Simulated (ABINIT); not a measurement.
Runs of ABINIT 10.8.3 (patched build) on TiRh. Symmetry: P4/mmm, No. 123, tetragonal system. The conventional cell has a = 2.988 Å, b = 2.988 Å, c = 3.350 Å, α = 90.00°, β = 90.00°, γ = 90.00°. Rh (site symmetry 4/mmm) has 8 Ti at 2.70 Å and 4 Rh at 2.99 Å as nearest neighbours. Ti (site symmetry 4/mmm) is surrounded by 8 Rh at 2.70 Å and 4 Ti at 2.99 Å. 

| task | level | potentials or basis | spin | cell | cell freedom (optcell) | cutoff smearing ecutsm (Ha) | optimiser (ionmov) | force stop (Ha/bohr) | gap on the mesh (eV) | pressure (GPa) | relaxed volume (Å³/atom) |
| --- | --- | --- | --- | --- | --- | --- | --- | --- | --- | --- | --- |
| band structure | PBE | JTH PAW PBE v2.0 | off | as given | - | - | - | - | none | (a) | - |
| relaxation of cell and atoms | PBEsol | JTH PAW PBE v2.0 | off | relaxed | 2 | 0.5 | 2 | 0.0005 | none | 0.1 | 14.47 |
| relaxation of cell and atoms | LDA | JTH PAW LDA v2.0 | off | relaxed | 2 | 0.5 | 2 | 0.0005 | none | 0.0 | 14.10 |
| band structure | PBE | JTH PAW PBE v2.0 | SOC, no magnetisation | as given | - | - | - | - | none | 0.7 | - |

Alike in all rows: k mesh 9 × 9 × 8; cutoff (eV) 435; smearing fermi-dirac 0.05 eV.

Question: Estimate the missing entries.

Answer: (a) 0.6.

Caveats: the PAW data sets were made with another functional, which shifts forces and pressure a little (some runs).

A k mesh can miss the band edges, and rows without SOC leave out spin-orbit coupling on Rh.

A gap of «none» marks a metal or a gap under the smearing width.

Wall times with 2 atoms in the input: PBE band structure, 60 s; PBEsol cell relaxation, 1.8 min; LDA cell relaxation, 2 min; PBE band structure with spin-orbit coupling, 5.1 min. They ran on one thread of AMD EPYC 9R45 (Zen 5) or Arm Neoverse V2. Launch command: `abinit run.abi > log 2>&1`. Each time covers all that its run computed. The hosts were shared, so the times are rough.
